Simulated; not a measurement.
# Notes on BrF3

```xyz
8
Lattice="2.6482 3.6397 0.0000 2.6482 -3.6397 0.0000 0.0000 0.0000 -6.6007" Properties=species:S:1:pos:R:3 pbc="T T T"
F     2.6482   -2.7829   -0.2112
F     2.6482    2.7829   -3.5116
F     2.6482    0.4673   -5.1697
F     2.6482   -0.4673   -1.8693
F     2.6482   -1.8839   -4.5862
F     2.6482    1.8839   -1.2858
Br    2.6482   -1.1538   -6.1255
Br    2.6482    1.1538   -2.8251
```

Method: PBE, no spin polarisation; PAW, plane waves to 420 eV, 6×6×4 Γ-centred mesh, fermi-dirac occupations (width 0.1 eV), atoms fixed.

(1) Which orbitals make up the band edges?

(2) What is the band gap?

(3) What is the formation energy?

(4) Which atom feels the largest force, and which way?

Origin: a database entry at a rescaled volume. Caveats: atoms or cell far from equilibrium.

## Answers

(1) Within 0.7 eV of the edges, the states project mainly on Br p (57 %) and F p (42 %) below the gap and on Br p (57 %) and F p (32 %) above it.

(2) The gap is 2.67 eV, indirect (the least direct gap found is 2.77 eV).

(3) -0.84 eV an atom against the elements' usual phases (free molecules for gases, crystals otherwise, with no correction for O₂ or N₂), so it is bound against them; other compounds may still compete. Relaxing would lower it.

(4) The largest is on Br7 (and as large on other atoms): 1.94 eV/Å, components (0.00, 1.29, -1.45). It makes 164° with the line to a nearest neighbour, F5 at 1.70 Å, pointing away from it.

Cost: the run behind this (8 atoms in its input) took 75 s on one thread (processor not recorded). The program was a development build.
